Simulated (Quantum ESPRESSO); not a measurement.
Runs of Quantum ESPRESSO 7.5 on LaSb. Symmetry: Fm-3m, No. 225, cubic system. Conventional cell: a = 6.490 Å, b = 6.490 Å, c = 6.490 Å, α = 90.00°, β = 90.00°, γ = 90.00°. La (site symmetry m-3m) has 6 Sb at 3.25 Å as nearest neighbours. Sb (site symmetry m-3m) is surrounded by 6 La at 3.25 Å. 

| task | level | potentials or basis | cell | k mesh | cutoff (eV) | form of the LDA correlation | SCF threshold | symmetry | gap on the mesh (eV) | pressure (GPa) | V0 of scaled cells (Å³/atom) | B0 (GPa) |
| --- | --- | --- | --- | --- | --- | --- | --- | --- | --- | --- | --- | --- |
| band structure | LDA | GBRV 1.5 LDA | as given | 7 × 7 × 7 | 612 | PZ81 | 4e-10 Ry | - | none | (a) | - | - |
| equation of state | r2SCAN | SG15 PBE 1.2 | as given | 5 × 5 × 5 | 952 | - | 1e-08 Ry | off | - | - | 34.68 | 58 |
| band structure | PBEsol | GBRV 1.5 PBEsol | as given | 7 × 7 × 7 | 612 | - | 4e-10 Ry | - | none | -1.0 | - | - |
| equation of state | LDA | GBRV 1.5 LDA | as given | 7 × 7 × 7 | 612 | PZ81 | 4e-10 Ry | - | - | - | 32.82 | 62 |
| single point | PBEsol | GBRV 1.5 PBEsol | atoms moved at random, drawn with an rms of 0.05 Å | 7 × 7 × 7 | 612 | - | 4e-10 Ry | - | none | -1.0 | - | - |
| single point | PBEsol | GBRV 1.5 PBEsol | as given | 7 × 7 × 7 | 612 | - | 4e-10 Ry | - | none | -1.0 | - | - |
| equation of state | PBEsol | GBRV 1.5 PBEsol | as given | 7 × 7 × 7 | 612 | - | 4e-10 Ry | - | - | - | (b) | 58 |
| band structure | r2SCAN | SG15 PBE 1.2 | as given | 5 × 5 × 5 | 952 | - | 1e-08 Ry | off | none | 0.9 | - | - |

Alike in all rows: no spin polarisation; smearing fermi-dirac 0.05 eV.

Problem. Fill in the values left out.

Solution. (a) -2.4; (b) 33.61.

Caveats: some levels on the path didn't converge (some runs); spin-orbit coupling is left out, which moves the levels of the heavy elements (some runs); the potentials were made for another functional, which shifts forces and pressure (some runs).

A k mesh can miss the band edges, and the runs leave out spin-orbit coupling on La, Sb.

A gap of «none» marks a metal or a gap under the smearing width.

Wall times with 2 atoms in the input: LDA band structure, 38 s on 2 MPI ranks; PBEsol single point (2 runs), 27 to 53 s each on 2 MPI ranks; PBEsol band structure, 40 s on 2 MPI ranks; LDA equation of state, 2.8 min on 2 MPI ranks; PBEsol equation of state, 3 min on 2 MPI ranks; r2SCAN band structure, 4.9 min on 4 MPI ranks; r2SCAN equation of state, 28 min on 2 MPI ranks. They ran on various Arm Neoverse and Intel Xeon processors. Launch command of the longest: `OMP_NUM_THREADS=1 mpirun -n 2 pw.x -nk 2 -in pw.in > pw.out`. This isn't a like-for-like benchmark. The hosts were shared with other jobs.
